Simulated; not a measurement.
The following input was run with an electronic-structure code.

```yaml
crystal:
  lattice:
    - [6.3888, 0.0, 0.0]
    - [0.0, 3.22075, 5.7231]
    - [0.0, -3.22075, 5.7231]
  atoms:
    - { symbol: Sn, position: [0.1702, 0.4592, 0.803] }
    - { symbol: Sn, position: [0.8298, 0.803, 0.4592] }
    - { symbol: Sn, position: [0.3298, 0.9592, 0.303] }
    - { symbol: Sn, position: [0.6702, 0.303, 0.9592] }
    - { symbol: Sn, position: [0.3303, 0.0438, 0.7114] }
    - { symbol: Sn, position: [0.6697, 0.7114, 0.0438] }
    - { symbol: Sn, position: [0.1697, 0.5438, 0.2114] }
    - { symbol: Sn, position: [0.8303, 0.2114, 0.5438] }
    - { symbol: Pd, position: [0.0, 0.0, 0.0] }
    - { symbol: Pd, position: [0.5, 0.5, 0.5] }
basis:
  ecutwfc: 500
kpoints:
  mp_grid: { grid: [6, 6, 6] }
hamiltonian:
  xc: r2scan
scf:
  occupations: { method: gaussian, width: 0.1 }
output:
  forces: true
  stress: true
  eigenvalues: true
  populations: true
```

Run as
```bash
dft run input.yaml --threads 2 --pin off --max-ram 5120MiB --backend cpu --events-out ev --progress --plain --runs-dir out
```

All numbers below come from DFT r2SCAN, scalar-relativistic, plane waves, PAW.

From the run's log, abridged (iterations and final results):

```
SCF iter   1: F=—  HF=-62281.981343 eV  |F-HF|=—  |Δ(HF+E_count)|=         —  Δρ=7.44e-3  dr2=1.13e-1  dr2_τ=2.75e-2  ethr=1.77e-3  ⟨swp⟩=6.2  Hψ=18407  notcnv=0  defer=69
SCF iter   2: F=—  HF=-62282.081195 eV  |F-HF|=—  |Δ(HF+E_count)|=   9.99e-2  Δρ=4.22e-3  dr2=2.15e-2  dr2_τ=2.09e-3  ethr=7.61e-5  ⟨swp⟩=2.0  Hψ=7066  notcnv=0  defer=382
SCF iter   3: F=—  HF=-62282.082989 eV  |F-HF|=—  |Δ(HF+E_count)|=   1.79e-3  Δρ=1.86e-3  dr2=9.47e-3  dr2_τ=2.82e-4  ethr=1.45e-5  ⟨swp⟩=2.1  Hψ=7865  notcnv=0  defer=382
SCF iter   4: F=—  HF=-62282.084053 eV  |F-HF|=—  |Δ(HF+E_count)|=   1.06e-3  Δρ=4.33e-4  dr2=6.07e-4  dr2_τ=2.41e-5  ethr=6.40e-6  ⟨swp⟩=2.0  Hψ=5579  notcnv=0  defer=382
SCF iter   5: F=—  HF=-62282.084371 eV  |F-HF|=—  |Δ(HF+E_count)|=   3.18e-4  Δρ=1.92e-4  dr2=1.09e-4  dr2_τ=9.81e-7  ethr=4.10e-7  ⟨swp⟩=2.0  Hψ=5582  notcnv=0  defer=382
SCF iter   6: F=—  HF=-62282.084422 eV  |F-HF|=—  |Δ(HF+E_count)|=   5.15e-5  Δρ=4.78e-5  dr2=1.05e-5  dr2_τ=2.09e-7  ethr=7.34e-8  ⟨swp⟩=2.5  Hψ=6844  notcnv=0  defer=382
SCF iter   7: F=—  HF=-62282.084559 eV  |F-HF|=—  |Δ(HF+E_count)|=   1.37e-4  Δρ=1.90e-5  dr2=7.24e-7  dr2_τ=9.54e-9  ethr=7.10e-9  ⟨swp⟩=2.8  Hψ=8003  notcnv=0  defer=382
SCF iter   8: F=-62282.084560 eV  HF=-62282.084560 eV  |F-HF|=1.05e-8  |Δ(HF+E_count)|=   5.06e-7  Δρ=4.34e-6  dr2=5.37e-8  dr2_τ=1.14e-9  ethr=6.76e-11  ⟨swp⟩=11.2  Hψ=22085  notcnv=0
SCF 1 converged in 8 iterations: F = -62282.084560 eV  dr2 = 5.37e-8
SCF converged after 8 iterations
Free energy (F): -62282.084560 eV
Harris-Foulkes:  -62282.084560 eV  (|F-HF|=1.05e-8)
Internal energy: -62282.069660 eV  (E = F + TS)
E sigma→0 (E₀):  -62282.077110 eV
Entropy (-TS):   -0.014900 eV (-1.490 meV/atom)
Fermi energy:    12.659066 eV
--- Per-component energies (eV) ---
  E_band       = -1125.141220
  E_kinetic    = 2526.730887
  E_local      = -11891.563695  (includes V_loc(G=0)·N_el)
  E_nonlocal   = 170.914608
  E_hartree    = 6447.959849
  E_xc         = -3321.610994
  E_vxc        = -1307.903777  (∫ρ·V_xc dr)
  E_paw        = -40819.242879  (= ΣΔE_a)
  E_vpaw       = -3607.815715  (= ΣTr[D̂ρ^β])
  E_aug_tail   = 0.000214  (compensation charges beyond the density's cutoff)
  E_vtau       = 88.574470  (kinetic-family band-sum trace: ∫τ·v_τ [+ j·A + Jᵃ·Aᵃ] dr)
  E_ewald      = -15400.236035
  E_core_change = 4.978386  (= ΣΔE_core)
  E_smearing   = -0.014900  (= −TS)
--- Forces (eV/Å), atoms counted from 1 ---
  atom   1  Sn     0.00260632     0.00553925    -0.07165161
  atom   2  Sn    -0.00260632    -0.00553925    -0.07165161
  atom   3  Sn    -0.00260632     0.00553925    -0.07165161
  atom   4  Sn     0.00260632    -0.00553925    -0.07165161
  atom   5  Sn     0.04697943     0.05058136    -0.03410121
  atom   6  Sn    -0.04697943    -0.05058136    -0.03410121
  atom   7  Sn    -0.04697943     0.05058136    -0.03410121
  atom   8  Sn     0.04697943    -0.05058136    -0.03410121
  atom   9  Pd     0.00000000     0.00000000     0.21150574
  atom  10  Pd     0.00000000     0.00000000     0.21150574
--- Stress (GPa, compression-positive) ---
        1.727829       0.000000       0.000000
        0.000000       1.582219       0.000000
        0.000000       0.000000       1.849381
  P = ⅓ Tr σ = 1.7198 GPa (17.198 kbar)
--- Band table (eV; the first three rows and the last of 52) ---
  k-point 0: bands = ["-74.9582", "-74.9582", "-39.8952", "-39.8952", "-39.8847", "-39.8847", "-39.7948", "-39.7946", "-9.7530", "-9.7469", "-9.7285", "-9.6958", "-9.6828", "-9.6781", "-9.6781", "-9.6643", "-9.6623", "-9.6508", "-9.6446", "-9.6375", "-9.6201", "-9.6113", "-9.6107", "-9.5992", "-9.5922", "-9.5917", "-9.5826", "-9.5769", "-9.5712", "-9.5684", "-9.5528", "-9.5510", "-9.5355", "-9.5348", "-9.5186", "-9.5088", "-9.5064", "-9.5016", "-9.4982", "-9.4946", "-9.4912", "-9.4906", "-9.4738", "-9.4629", "-9.4569", "-9.4386", "-9.4241", "-9.4085", "0.8812", "4.3076", "4.8651", "5.0700", "5.0894", "5.4139", "6.1794", "6.8582", "6.9325", "7.5537", "7.5961", "8.1572", "8.1625", "8.7398", "8 ...
  k-point 1: bands = ["-74.9582", "-74.9582", "-39.8952", "-39.8952", "-39.8847", "-39.8847", "-39.7947", "-39.7946", "-9.7495", "-9.7422", "-9.7278", "-9.7009", "-9.6977", "-9.6810", "-9.6758", "-9.6574", "-9.6523", "-9.6429", "-9.6416", "-9.6393", "-9.6171", "-9.6137", "-9.6113", "-9.6041", "-9.5919", "-9.5916", "-9.5800", "-9.5741", "-9.5701", "-9.5608", "-9.5570", "-9.5483", "-9.5425", "-9.5366", "-9.5166", "-9.5135", "-9.5059", "-9.5036", "-9.5008", "-9.4998", "-9.4965", "-9.4838", "-9.4699", "-9.4648", "-9.4577", "-9.4349", "-9.4289", "-9.4115", "1.0271", "4.2361", "4.4080", "4.8271", "4.8820", "5.5541", "6.2276", "6.8347", "7.3039", "7.7141", "7.8464", "8.2261", "8.2434", "8.6351", "8 ...
  k-point 2: bands = ["-74.9582", "-74.9582", "-39.8952", "-39.8952", "-39.8847", "-39.8847", "-39.7947", "-39.7946", "-9.7424", "-9.7356", "-9.7242", "-9.7124", "-9.6964", "-9.6833", "-9.6811", "-9.6601", "-9.6458", "-9.6431", "-9.6378", "-9.6241", "-9.6228", "-9.6082", "-9.6060", "-9.5992", "-9.5930", "-9.5858", "-9.5824", "-9.5720", "-9.5651", "-9.5619", "-9.5546", "-9.5534", "-9.5437", "-9.5390", "-9.5328", "-9.5197", "-9.5106", "-9.5036", "-9.5000", "-9.4988", "-9.4875", "-9.4851", "-9.4704", "-9.4674", "-9.4558", "-9.4464", "-9.4261", "-9.4172", "1.4625", "3.1380", "4.5426", "4.5723", "4.7801", "5.6264", "6.1953", "6.7463", "7.4989", "7.8968", "8.1464", "8.3231", "8.5200", "8.5735", "8 ...
  k-point 51: bands = ["-74.9582", "-74.9582", "-39.8952", "-39.8952", "-39.8847", "-39.8847", "-39.7947", "-39.7947", "-9.7369", "-9.7369", "-9.7088", "-9.7088", "-9.6741", "-9.6741", "-9.6527", "-9.6527", "-9.6516", "-9.6516", "-9.6267", "-9.6267", "-9.6226", "-9.6226", "-9.6093", "-9.6093", "-9.5885", "-9.5885", "-9.5855", "-9.5855", "-9.5606", "-9.5606", "-9.5584", "-9.5584", "-9.5476", "-9.5476", "-9.5157", "-9.5157", "-9.5113", "-9.5113", "-9.4954", "-9.4954", "-9.4897", "-9.4897", "-9.4663", "-9.4663", "-9.4579", "-9.4579", "-9.4380", "-9.4380", "2.9323", "2.9323", "3.2600", "3.2600", "4.9478", "4.9478", "6.5217", "6.5217", "7.7694", "7.7694", "8.4800", "8.4800", "8.6703", "8.6703", " ...
--- Löwdin populations: 10 sites ---
  site symbol q [e]
     0     Sn     14.0961
     1     Sn     14.0961
     2     Sn     14.0961
     3     Sn     14.0961
     4     Sn     14.1010
     5     Sn     14.1010
     6     Sn     14.1010
     7     Sn     14.1010
     8     Pd     17.3032
     9     Pd     17.3032
  spilling = 0.004089 (of n_electrons = 148.000000)
```

Self-consistency was reached.

The run took 6.6 min on 2 threads of AMD EPYC (Zen 3) (shared host), peak memory 1.5 GiB.